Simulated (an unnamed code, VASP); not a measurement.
**One calculation of BN, two programs**

```
B N
1.0
     2.50083    0.00000    0.00000
    -1.25042    2.16579    0.00000
     0.00000    0.00000    6.22598
B N
2 2
Direct
  0.33333 0.66667 0.25000
  0.66667 0.33333 0.75000
  0.33333 0.66667 0.75000
  0.66667 0.33333 0.25000
```

Alike in both runs: functional PBE; dispersion D3(BJ); k mesh 12 × 12 × 4; no spin polarisation.

The unnamed code relaxed the structure, and its values are those at the end. VASP's run is a single point on that final structure, the one shown.

|  | VASP | unnamed code |
| --- | --- | --- |
| version | VASP 6.6.1 | unnamed code |
| potentials or method | VASP PAW PBE potentials, release 64 (B, N) | scalar-relativistic, plane waves, PAW |
| plane-wave cutoff (eV) | 520 | 420 |
| occupations | gaussian, width 0.01 eV | fixed |
| valence electrons in the cell | 16 | 16 |

|  | VASP | unnamed code | unnamed code less VASP |
| --- | --- | --- | --- |
| gap on the k mesh at the Fermi level (eV) | 4.14 | 4.15 | +0.007 |
| least direct gap on the mesh (eV) | 4.48 | 4.49 | +0.008 |
| pressure (GPa) | 2.6 | 2.5 | -0.07 |
| dispersion energy (meV/atom) | -152.9 | -152.9 | -0.03 |

A k mesh can miss the band edges. Expect the measured gap to be larger: semilocal functionals such as PBE lack the derivative discontinuity.

How long it took:

|  | unnamed code | VASP |
| --- | --- | --- |
| wall time | 5.3 s | not given |
| run on | 4 threads | 1 core |
| processor | Arm Neoverse V2 | Intel Xeon 6975P-C (Granite Rapids) |
| launch command | `dft run input.yaml --threads 4 --pin off --max-ram 12288MiB --backend cpu --events-out ev --progress --plain --runs-dir out` | `mpirun -np 1 vasp_std > vasp.out` |

Each run was timed once on a host shared with other jobs, which can slow it. The unnamed code's time covers its whole relaxation, of 11 steps. The unnamed code was a development build.
